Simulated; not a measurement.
Wanted: the native input for a run.

| Item | Value |
| --- | --- |
| Task | band structure |
| Functional | PBEsol |
| Potentials or basis | built-in PAW |
| Cutoff | 420 eV (not typed: the program's choice for these potentials) |
| k mesh | 9 × 9 × 7 |
| Occupations | fermi-dirac, width 0.05 eV |
| Spin | collinear spin, ferromagnetic start |
| Starting moments | [0.0, 4.0] μB |
| Path | [["G", "X", "M", "G", "Z", "R", "A", "Z"], ["X", "R"], ["M", "A"]] |
| Points for each segment of the path | 14 |

Crystal: MnPt.

```xyz
2
Lattice="2.8300 0.0000 0.0000 0.0000 2.8300 0.0000 0.0000 0.0000 3.6600" Properties=species:S:1:pos:R:3 pbc="T T T"
Pt    1.4150    1.4150    1.8300
Mn    0.0000    0.0000    0.0000
```

The input as run:

input.yaml

```yaml
crystal:
  lattice:
    - [2.83, 0.0, 0.0]
    - [0.0, 2.83, 0.0]
    - [0.0, 0.0, 3.66]
  atoms:
    - { symbol: Pt, position: [0.5, 0.5, 0.5] }
    - { symbol: Mn, position: [0.0, 0.0, 0.0], spin: 4.0 }
hamiltonian:
  xc: pbesol
  pseudopotentials: { kind: paw }
magnetization:
  spin_polarized: true
kpoints:
  mp_grid: { grid: [9, 9, 7] }
  band_path:
    path:
      - [[0.0, 0.0, 0.0], [0.0, 0.5, 0.0], [0.5, 0.5, 0.0], [0.0, 0.0, 0.0], [0.0, 0.0, 0.5], [0.0, 0.5, 0.5], [0.5, 0.5, 0.5], [0.0, 0.0, 0.5]]
      - [[0.0, 0.5, 0.0], [0.0, 0.5, 0.5]]
      - [[0.5, 0.5, 0.0], [0.5, 0.5, 0.5]]
    npoints: 14
scf:
  occupations: { method: fermi_dirac, width: 0.05 }
  n_extra_bands: 6
output:
  forces: true
  stress: true
  eigenvalues: true
  fatbands: true
```

Potentials or basis: built-in PAW.

Command:

```sh
$ dft run input.yaml --threads 2 --pin off --max-ram 5632MiB --backend cpu --events-out ev --progress --plain --runs-dir out
```

Results of the run:

The pressure is -4.1 GPa, the band gap on the k mesh is none (metal or under the smearing width) and the net moment is 4.13 μB per cell. The absolute moment is 4.22 μB per cell and the site moments are Pt +0.36; Mn +3.70 μB.

Caveat: spin-orbit coupling is left out, which moves the levels of the heavy elements; the PAW data sets come from PBE, with cores solved anew for the run's functional, which leaves a small shift of forces and pressure.

It took 6.3 s on 2 threads of Arm Neoverse V2, on a shared host, peak memory 0.36 GiB.
